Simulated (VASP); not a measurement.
# As in VASP: settings compared

Aim: see how the results for As move with the level of theory and the settings. Levels: LDA, PBE, PBE+D3(BJ). Tasks: relaxation of cell and atoms.

Program: VASP 6.6.1. These are calculated values, not measurements. Logs are shortened: lines on timing, memory, paths and dates and some standing lists are left out, and cuts for length are marked.

### Step 1. The slab as given

The cell holds a slab with vacuum, 2 atoms: a = 3.762 Å, b = 3.762 Å, c = 19.251 Å, α = 90.00°, β = 90.00°, γ = 120.00°.

The slab is cut from a database's or a generator's crystal, which needn't be the stable form of the element.

### Step 2. Relaxation of cell and atoms, LDA

The input, INCAR:

```
PREC = Accurate
ENCUT = 600
EDIFF = 1E-6
ISMEAR = 0
SIGMA = 0.03
LREAL = False
LASPH = True
NELM = 80
ALGO = Normal
ISIF = 3
LWAVE = False
LCHARG = False
IBRION = 2
NSW = 90
EDIFFG = -0.01
LATTICE_CONSTRAINTS = .TRUE. .TRUE. .FALSE.
```

The input, KPOINTS:

```
Automatic mesh
0
Gamma
  9 9 1
```

The input, POSCAR:

```
As
1.0
    3.7615938000      0.0000000000      0.0000000000
   -1.8807969000      3.2576357900      0.0000000000
    0.0000000000      0.0000000000     19.2510060700
As
2
Direct
    0.3333333300      0.6666666700      0.4675080300
    0.6666666700      0.3333333300      0.5324919700
```

Potentials or basis: VASP PAW LDA potentials, release 64 (As).

The run is started by

```console
$ cat potpaw_LDA.64/As/POTCAR > POTCAR
$ mpirun -np 1 vasp_std > vasp.out
```

OUTCAR:

```text
PREC = Accurate
   ENCUT = 600
   EDIFF = 1E-6
   ISMEAR = 0
   LREAL = False
   LASPH = True
   NELM = 80
   ISIF = 3
   IBRION = 2
   NSW = 90
   EDIFFG = -0.01

 ion  position               nearest neighbor table
   1  0.333  0.667  0.468-   2 2.51   2 2.51   2 2.51
   2  0.667  0.333  0.532-   1 2.51   1 2.51   1 2.51

  LATTYP: Found a hexagonal cell.
 ALAT       =     3.7615938000
 C/A-ratio  =     5.1177790834

  Lattice vectors:

 A1 = (   3.7615938000,   0.0000000000,   0.0000000000)
 A2 = (  -1.8807969000,   3.2576357900,   0.0000000000)
 A3 = (   0.0000000000,   0.0000000000,  19.2510060700)

Analysis of symmetry for initial positions (statically):
=====================================================================
 Subroutine PRICEL returns:
 Original cell was already a primitive cell.

 Routine SETGRP: Setting up the symmetry group for a
 hexagonal supercell.

 Subroutine GETGRP returns: Found 12 space group operations
 (whereof 12 operations were pure point group operations)
 out of a pool of 24 trial point group operations.

The static configuration has the point symmetry D_3d.

Analysis of symmetry for dynamics (positions and initial velocities):
=====================================================================
 Subroutine PRICEL returns:
 Original cell was already a primitive cell.

 Routine SETGRP: Setting up the symmetry group for a
 hexagonal supercell.

 Subroutine GETGRP returns: Found 12 space group operations
 (whereof 12 operations were pure point group operations)
 out of a pool of 24 trial point group operations.

The dynamic configuration has the point symmetry D_3d.

 Subroutine INISYM returns: Found 12 space group operations
 (whereof 12 operations are pure point group operations),
 and found     1 'primitive' translations

----------------------------------------------------------------------------------------

                                     Primitive cell

  volume of cell :     235.9000

  direct lattice vectors                    reciprocal lattice vectors
     3.761593800  0.000000000  0.000000000     0.265844760  0.153485544  0.000000000
    -1.880796900  3.257635790  0.000000000     0.000000000  0.306971087  0.000000000
     0.000000000  0.000000000 19.251006070     0.000000000  0.000000000  0.051945337

  length of vectors
     3.761593800  3.761593800 19.251006070     0.306971087  0.306971087  0.051945337

  position of ions in fractional coordinates (direct lattice)
[... 59 lines left out ...]
   ICHARG =      2    charge: 1-file 2-atom 10-const
   ISPIN  =      1    spin polarized calculation?
   LNONCOLLINEAR =      F non collinear calculations
   LSORBIT =      F    spin-orbit coupling
   LASPH  =      T    aspherical Exc in radial PAW
   ENCUT  =  600.0 eV  44.10 Ry    6.64 a.u.   7.51  7.51 38.45*2*pi/ulx,y,z
   NELM   =     80;   NELMIN=  2; NELMDL= -5     # of ELM steps
   EDIFF  = 0.1E-05   stopping-criterion for ELM
   LREAL  =      F    real-space projection
   EDIFFG = -.1E-01   stopping-criterion for IOM
   NSW    =     90    number of steps for IOM
   IBRION =      2    ionic relax: 0-MD 1-quasi-New 2-CG
   NFREE  =      1    steps in history (QN), initial steepest desc. (CG)
   ISIF   =      3    stress and relaxation
   ISYM   =      2    0-nonsym 1-usesym 2-fastsym
   POTIM  = 0.5000    time-step for ionic-motion
   TEBEG  =    0.0;   TEEND  =   0.0 temperature during run
   PSTRESS=    0.0 pullay stress
   NELECT =      10.0000    total number of electrons
   NUPDOWN=      -1.0000    fix difference up-down
   EMIN   =  10.00;   EMAX   =-10.00  energy-range for DOS
   EFERMI =   0.00;   METHOD = LEGACY
   ISMEAR =     0;   SIGMA  =   0.03  broadening in eV -4-tet -1-fermi 0-gaus
   EFERMI_NEDOS =   21; number of points for ismear=-14 and -15
   IALGO  =     38    algorithm
   IMIX   =      4    mixing-type and parameters
     AMIX     =   0.40;   BMIX     =  1.00
     AMIX_MAG =   1.60;   BMIX_MAG =  1.00
  volume/ion in A,a.u.               =     117.95       795.97
  Fermi-wavevector in a.u.,A,eV,Ry     =   0.570820  1.078693  4.433255  0.325835
  Thomas-Fermi vector in A             =   1.611029
   LORBIT       =      0    0 simple, 1 ext, 2 COOP (PROOUT), +10 PAW based schemes
   GGA     = CA    functional components
   LHFCALC =     F    Hartree Fock is set to
   AEXX    =    0.0000 exact exchange contribution
   IVDW    =     0    specifies the selected vdW correction
   LEPSILON=     F    determine dielectric tensor
   LRPA    =     F    only Hartree local field effects (RPA)
 conjugate gradient relaxation of ions
 non-spin polarized calculation
 Gauss-broadening in eV      SIGMA  =   0.03
  energy-cutoff  :      600.00
  volume of cell :      235.90
 maximum number of plane-waves:      7919
 NGX is ok and might be reduce to    30
   NGX = 15   NGY = 15   NGZ = 77

--------------------------------------- Ionic step        1  -------------------------------------------

 number of electron      10.0000000 magnetization

 Free energy of the ion-electron system (eV)
  ---------------------------------------------------
  ext. energy  EPLUGINS =         0.00000000
  ---------------------------------------------------
  free energy    TOTEN  =       -10.23715792 eV

  energy without entropy =      -10.23715792  energy(sigma->0) =      -10.23715792

------------------------ aborting loop because EDIFF is reached ----------------------------------------

  FORCE on cell =-STRESS in cart. coord.  units (eV):
  Direction    XX          YY          ZZ          XY          YZ          ZX
  --------------------------------------------------------------------------------------
  -------------------------------------------------------------------------------------
  Total       -2.2679411     -2.2679411      1.0779812      0.0000000      0.0000000      0.0000000
  in kB      -15.4033260    -15.4033260      7.3213962      0.0000000      0.0000000      0.0000000
  external PRESSURE =      -7.8284186 kB  Pullay stress =       0.0000000 kB
[... 131 lines left out ...]
--------------------------------------- Ionic step        5  -------------------------------------------

 number of electron      10.0000000 magnetization

 Free energy of the ion-electron system (eV)
  ---------------------------------------------------
  ext. energy  EPLUGINS =         0.00000000
  ---------------------------------------------------
  free energy    TOTEN  =       -10.45884281 eV

  energy without entropy =      -10.45884281  energy(sigma->0) =      -10.45884281

 E-fermi :  -3.1869     XC(G=0):  -2.8032

 val. band max:       -3.3693586689   @ k =   0.0000   0.0000   0.0000
 cond. band min:      -1.9591754211   @ k =   0.3333   0.0000   0.0000
 fundamental gap:      1.4101832477
 Fermi energy:        -3.1869196706

 k-point     1 :       0.0000    0.0000    0.0000
  band No.  band energies     occupation
      1     -17.4183      2.00000
      2     -10.8013      2.00000
      3      -4.2268      2.00000
      4      -3.3694      2.00000
      5      -3.3694      2.00000
      6      -1.2867      0.00000
      7       0.1914      0.00000
      8       0.1914      0.00000
      9       1.5040      0.00000
[... 159 lines left out ...]
  FREE ENERGIE OF THE ION-ELECTRON SYSTEM (eV)
  ---------------------------------------------------
  free  energy   TOTEN  =       -10.4588428105 eV

  energy  without entropy=      -10.4588428105  energy(sigma->0) =      -10.45884281

 reached required accuracy - stopping structural energy minimisation
```

OSZICAR:

```text
N       E                     dE             d eps       ncg     rms          rms(c)
DAV:   1     0.635585359997E+02    0.63559E+02   -0.31397E+03   216   0.809E+02
DAV:   2    -0.359727214578E+01   -0.67156E+02   -0.65107E+02   330   0.108E+02
DAV:   3    -0.103039405917E+02   -0.67067E+01   -0.66985E+01   343   0.481E+01
[... 70 lines left out ...]
DAV:   6    -0.104588169242E+02   -0.95523E-05   -0.12838E-06   261   0.544E-03    0.120E-03
DAV:   7    -0.104588271955E+02   -0.10271E-04   -0.15450E-06   277   0.512E-03    0.828E-04
DAV:   8    -0.104588369301E+02   -0.97346E-05   -0.14285E-06   272   0.356E-03    0.752E-04
DAV:   9    -0.104588419329E+02   -0.50028E-05   -0.72411E-07   307   0.226E-03    0.343E-04
DAV:  10    -0.104588428105E+02   -0.87753E-06   -0.72192E-08   247   0.671E-04
   5 F= -.10458843E+02 E0= -.10458843E+02  d E =-.109180E-01
```

CONTCAR:

```text
As
   1.00000000000000
     3.5188999432461556   -0.0000000000000000    0.0000000000000000
    -1.7594499716230778    3.0474567446146112    0.0000000000000000
     0.0000000000000000    0.0000000000000000   19.2510060699999990
  As
     2
Direct
     0.3333333300000021    0.6666666699999979    0.4639249428142925
     0.6666666699999979    0.3333333300000021    0.5360750571857075

  0.00000000E+00  0.00000000E+00  0.00000000E+00
  0.00000000E+00  0.00000000E+00  0.00000000E+00
```

It took 1.8 min on 1 thread of AMD EPYC 9R14 (Zen 4), shared host; peak memory 0.26 GiB.

What came out:

| Property | Result |
| --- | --- |
| Free energy | -10.4588 eV |
| Relaxed volume | 103.22 Å³/atom |
| Relaxed cell | a = 3.519 Å, b = 3.519 Å, c = 19.251 Å, α = 90.00°, β = 90.00°, γ = 120.00° |
| Space group after relaxing (to 0.05 Å) | P-3m1 (No. 164) |
| Energy gained by relaxing | 110.8 meV/atom |
| Ionic steps | 5 |
| Band gap on the k mesh | 1.41 eV, indirect (least direct gap 2.08 eV) |

Step by step:
```
step  energy change (eV)  largest force (eV/Å)  pressure (GPa)  volume (Å³)
   1              0.0000                0.8623           -0.78       235.90
   2             -0.2031                0.6104            0.12       210.80
   3             -0.2108                0.5539            0.40       205.55
   4             -0.2155                0.4025           -0.29       207.13
   5             -0.2217                0.0007            0.00       206.44
```

Final structure:
```
As
1.0
     3.51890    0.00000    0.00000
    -1.75945    3.04746    0.00000
     0.00000    0.00000   19.25101
As
2
Direct
  0.33333 0.66667 0.46392
  0.66667 0.33333 0.53607
```

Caveat: the volume moved by -12 % from the deposited cell, more than functionals usually miss. Zero-point motion and thermal expansion aren't in these numbers.

(Part 1 of 2 ends here.)
